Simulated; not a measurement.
Runs of the program on BiTeBr. It takes space group P3m1 (No. 156, trigonal). Conventional cell: a = 4.310 Å, b = 4.310 Å, c = 6.808 Å, α = 90.00°, β = 90.00°, γ = 120.00°. Bi (site symmetry 3m) is surrounded by 3 Te at 3.03 Å and 3 Br at 3.11 Å. Te (site symmetry 3m) has 3 Bi at 3.03 Å as nearest neighbours. Br (site symmetry 3m) is surrounded by 3 Bi at 3.11 Å. The cell is a database's computed one.

```csv
task,level,cutoff (eV),points for each segment of the path,gap on the mesh (eV),pressure (GPa),V0 of scaled cells (Å³/atom),B0 (GPa),largest force (eV/Å)
band structure,PBEsol,420,14,(c),-1.1,-,-,0.11
band structure,PBE,420,14,(a),0.9,-,-,0.11
equation of state,LDA,420,-,-,-,(d),46,-
band structure,r2SCAN,500,14,1.57,(b),-,-,0.05
equation of state,PBEsol,420,-,-,-,35.54,43,-
```

Alike in all rows: potentials or basis built-in PAW; no spin polarisation; cell as given; k mesh 7 × 7 × 4; smearing fermi-dirac 0.05 eV.

Fill in the values left out.

(a) 1.29; (b) 0.1; (c) 1.22; (d) 34.54.

Caveats: spin-orbit coupling is left out, which as a rule narrows the gap of such compounds by several tenths of an eV (some runs); this functional lacks dispersion, which binds the layers, so the pressure and a relaxed spacing across them are unreliable (some runs); the PAW data sets come from PBE, with cores solved anew for the run's functional, which leaves a small shift of forces and pressure (some runs); the cell was scaled at fixed shape and fractional positions, which overstates the stiffness of a crystal with free parameters, most of all of layers and chains (some runs); spin-orbit coupling is left out, which moves the levels of the heavy elements (some runs).

A k mesh can miss the band edges, and the runs leave out spin-orbit coupling on Bi, Br, Te.

Wall-clock times with 3 atoms in the input: PBEsol band structure, 15 s; PBE band structure, 16 s; LDA equation of state, 34 s; PBEsol equation of state, 41 s; r2SCAN band structure, 46 s. They ran on 2 threads of Arm Neoverse V1. Launch command of the longest: `dft run input.yaml --threads 2 --pin off --max-ram 5632MiB --backend cpu --events-out ev --progress --plain --runs-dir out`. Each time covers all that its run computed. The hosts were shared, so the times are rough. The program was a development build.
